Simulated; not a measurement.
## What a change of settings does to a run on ThTe

The cell is the one relaxed in the Materials Project (mp-1921); entries there can be hypothetical. The listed cell was then made from it by scaling, straining or moving an atom.

First run: DFT, PBE, PAW with the program's default frozen-core files, scalar-relativistic.

Command: `dft run input.yaml --threads 1 --pin off --max-ram 2048MiB --backend cpu --events-out ev --progress --plain --runs-dir out` The run took 12 s on 1 thread of Intel(R) Xeon(R) Platinum 8488C (Sapphire Rapids), with other jobs on the host, peak memory 0.45 GiB.

```yaml
crystal:
  lattice:
    - [3.9178165339, 0.0, 0.0]
    - [0.0, 3.9178165339, 0.0]
    - [0.0, 0.0, 3.9178165339]
  atoms:
    - { symbol: Th, position: [0.5, 0.5, 0.5] }
    - { symbol: Te, position: [0.0, 0.0, 0.0] }
kpoints:
  mp_grid: { grid: [10, 10, 10] }
scf:
  occupations: { method: fermi_dirac, width: 0.05 }
hamiltonian:
  xc: pbe
  pseudopotentials: { kind: paw }
output:
  forces: true
  stress: true
relax:
  f_tol: 0.005
  max_steps: 80
  cell: {}
```

Result: converged; relaxed volume 28.564 Å³/atom; 28 SCF iterations in all.

Spin–orbit coupling is left out, though it moves levels of the heavy atoms by tenths of an eV or more.

The input is then changed:

```diff
@@ -8,7 +8,9 @@
     - { symbol: Te, position: [0.0, 0.0, 0.0] }
 kpoints:
-  mp_grid: { grid: [10, 10, 10] }
+  mp_grid: { grid: [15, 15, 15] }
 scf:
   occupations: { method: fermi_dirac, width: 0.05 }
+  mixing: { algorithm: msr1, beta: 0.05, ndim: 4 }
+  lower_state_search: "off"
 hamiltonian:
   xc: pbe
```

Q: Predict the outcome of the changed run.

A: It converged; energy at zero smearing +5.2 meV/atom from the first run; relaxed volume 28.612 Å³/atom; 30 SCF iterations in all.
